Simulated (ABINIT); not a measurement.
PrBi:

```
CELL_PARAMETERS angstrom
4.01042 0.00000 0.00000
0.00000 4.01042 0.00000
0.00000 0.00000 4.01042
ATOMIC_POSITIONS crystal
Bi 0.00000 0.00000 0.00000
Pr 0.50000 0.50000 0.50000
```

Measurements of this composition are mostly on another form, of space group No. 225.

Base run:

| Item | Value |
| --- | --- |
| Program | ABINIT 10.8.3 (patched build) |
| Functional | PBE |
| Potentials or basis | JTH PAW PBE v2.0 |
| Cutoff | 599 eV |
| k mesh | 7 × 7 × 7 |
| Occupations | fermi-dirac, width 0.05 eV |
| Spin | collinear spin, ferromagnetic start |
| Starting moments | [0.0, 2.0] μB |

Its results: band gap on the k mesh none (metal or under the smearing width); pressure 0.2 GPa; net moment 2.41 μB per cell; site moments Bi -0.01; Pr +2.22 μB.

**Question.** The run is repeated on the same cell with these changes: moments at the start from [0.0, 2.0] to [0.0, 5.0]. What comes out?

**Answer.** Band gap on the k mesh none (metal or under the smearing width); pressure -1.2 GPa; net moment 2.43 μB per cell; site moments Bi -0.07; Pr +2.26 μB.

Caveats: the magnetic or orbital state may not be the lowest; spin-orbit coupling is left out, which moves the levels of the heavy elements; without U or exact exchange the f levels are misplaced, which can close gaps and shift moments and volumes.

Run times: of two timed runs behind this (PBE single point; inputs of 2 atoms), the shorter took 2.1 min of wall time and the longer 5 min, on one thread of Arm Neoverse V1. Launch command: `abinit run.abi > log 2>&1`. The hosts were shared, so the times are rough.
